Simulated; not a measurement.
# LuH3: further runs on the relaxed cell

An exercise on one series of results from a longer session: the logs are not shown, and one member is left open.

Computed with an electronic-structure code (DFT PBE, scalar-relativistic, plane waves, PAW, unless a step's input says otherwise).

**The starting structure**

The structure is trigonal, space group P-3c1 (No. 165). Conventional cell: a = 6.127 Å, b = 6.127 Å, c = 6.408 Å, α = 90.00°, β = 90.00°, γ = 120.00°. Lu (site symmetry 2) is surrounded by 9 H at 2.07 to 2.25 Å. Around H (site symmetry 1) lie 7 H at 2.07 to 2.38 Å and 4 Lu at 2.18 to 2.44 Å. H (site symmetry 32) is surrounded by 3 Lu at 2.07 Å. H (site symmetry 3) has 3 Lu at 2.07 Å as nearest neighbours.

Coordinates:

```cif
data_structure
_symmetry_space_group_name_H-M 'P 1'
_symmetry_Int_Tables_number 1
_cell_length_a 6.1269
_cell_length_b 6.1269
_cell_length_c 6.4084
_cell_angle_alpha 90.000
_cell_angle_beta 90.000
_cell_angle_gamma 120.000
_cell_volume 208.33
loop_
_atom_site_label
_atom_site_type_symbol
_atom_site_fract_x
_atom_site_fract_y
_atom_site_fract_z
_atom_site_occupancy
Lu1 Lu 0.66243 0.00000 0.25000 1
Lu2 Lu 0.33757 0.33757 0.25000 1
Lu3 Lu 0.00000 0.66243 0.25000 1
Lu4 Lu 0.66243 0.66243 0.75000 1
Lu5 Lu 0.00000 0.33757 0.75000 1
Lu6 Lu 0.33757 0.00000 0.75000 1
H1 H 0.32104 0.96784 0.40946 1
H2 H 0.64681 0.67896 0.40946 1
H3 H 0.03216 0.35319 0.40946 1
H4 H 0.32104 0.35319 0.90946 1
H5 H 0.03216 0.67896 0.90946 1
H6 H 0.64681 0.96784 0.90946 1
H7 H 0.67896 0.03216 0.59054 1
H8 H 0.35319 0.32104 0.59054 1
H9 H 0.96784 0.64681 0.59054 1
H10 H 0.67896 0.64681 0.09054 1
H11 H 0.96784 0.32104 0.09054 1
H12 H 0.35319 0.03216 0.09054 1
H13 H 0.00000 0.00000 0.25000 1
H14 H 0.00000 0.00000 0.75000 1
H15 H 0.66667 0.33333 0.31336 1
H16 H 0.66667 0.33333 0.81336 1
H17 H 0.33333 0.66667 0.68664 1
H18 H 0.33333 0.66667 0.18664 1
```

It goes back to an entry of the Materials Project.

It is the result of an earlier relaxation at this level (volume 8.68 Å³/atom; gap on the mesh: 0.13 eV).

The first run:

input.yaml

```yaml
crystal:
  lattice:
    - [6.1268875181, 0.0, 0.0]
    - [-3.0634437591, 5.3060402368, 0.0]
    - [0.0, 0.0, 6.4083574925]
  atoms:
    - { symbol: Lu, position: [0.6624259372, 0.0, 0.25] }
    - { symbol: Lu, position: [0.3375740628, 0.3375740628, 0.25] }
    - { symbol: Lu, position: [0.0, 0.6624259372, 0.25] }
    - { symbol: Lu, position: [0.6624259372, 0.6624259372, 0.75] }
    - { symbol: Lu, position: [0.0, 0.3375740628, 0.75] }
    - { symbol: Lu, position: [0.3375740628, 0.0, 0.75] }
    - { symbol: H, position: [0.3210354058, 0.9678438503, 0.4094566479] }
    - { symbol: H, position: [0.6468084445, 0.6789645942, 0.4094566479] }
    - { symbol: H, position: [0.0321561497, 0.3531915555, 0.4094566479] }
    - { symbol: H, position: [0.3210354058, 0.3531915555, 0.9094566479] }
    - { symbol: H, position: [0.0321561497, 0.6789645942, 0.9094566479] }
    - { symbol: H, position: [0.6468084445, 0.9678438503, 0.9094566479] }
    - { symbol: H, position: [0.6789645942, 0.0321561497, 0.5905433521] }
    - { symbol: H, position: [0.3531915555, 0.3210354058, 0.5905433521] }
    - { symbol: H, position: [0.9678438503, 0.6468084445, 0.5905433521] }
    - { symbol: H, position: [0.6789645942, 0.6468084445, 0.0905433521] }
    - { symbol: H, position: [0.9678438503, 0.3210354058, 0.0905433521] }
    - { symbol: H, position: [0.3531915555, 0.0321561497, 0.0905433521] }
    - { symbol: H, position: [0.0, 0.0, 0.25] }
    - { symbol: H, position: [0.0, 0.0, 0.75] }
    - { symbol: H, position: [0.6666666667, 0.3333333333, 0.3133637288] }
    - { symbol: H, position: [0.6666666667, 0.3333333333, 0.8133637288] }
    - { symbol: H, position: [0.3333333333, 0.6666666667, 0.6866362712] }
    - { symbol: H, position: [0.3333333333, 0.6666666667, 0.1866362712] }
basis:
  ecutwfc: 420
kpoints:
  mp_grid: { grid: [9, 9, 6] }
hamiltonian:
  xc: pbesol
scf:
  occupations: { method: gaussian, width: 0.01 }
output:
  forces: true
  stress: true
  eigenvalues: true
relax:
  adjacent_minimum: "off"
  f_tol: 0.005
  max_steps: 50
  cell: { stress_tol: 0.05 }
```

On the command line:

```
> dft run input.yaml --threads 4 --pin off --max-ram 10240MiB --backend cpu --events-out ev --progress --plain --runs-dir out
```

Among the steps run: Relaxing with PBEsol; The cell under PBE+D3(BJ); Relaxing with LDA; The cell under r2SCAN.

One table of the session follows, with a row left open; its other results are not shown here.

It belongs to the step «One structure, several functionals». 

| functional | a (Å) | b (Å) | c (Å) | volume (Å³/atom) | gap on the mesh (eV) |
| --- | --- | --- | --- | --- | --- |
| PBE | 6.127 | 6.127 | 6.408 | 8.68 | 0.13 |
| PBEsol | ? | ? | ? | ? | ? |
| PBE+D3(BJ) | 6.060 | 6.060 | 6.318 | 8.37 | 0.02 |
| LDA | 5.985 | 5.985 | 6.227 | 8.05 | 0.00 |
| r2SCAN | 6.101 | 6.101 | 6.384 | 8.57 | 0.03 |

Estimate the missing values for PBEsol.

As computed: a (Å): 6.043; b (Å): 6.043; c (Å): 6.294; volume (Å³/atom): 8.29; gap on the mesh (eV): 0.04. In the column «a (Å)» it lies between LDA (5.985) and PBE+D3(BJ) (6.060).

Wall times with 24 atoms in the input, where recorded: PBE+D3(BJ) cell relaxation, 2.8 min; PBE cell relaxation, 3 min; LDA cell relaxation, 3.7 min; PBEsol cell relaxation, 3.9 min; r2SCAN cell relaxation, 3.9 min. They ran on 4 threads of Arm Neoverse V2. This isn't a like-for-like benchmark. The hosts were shared, and the program was a development build.
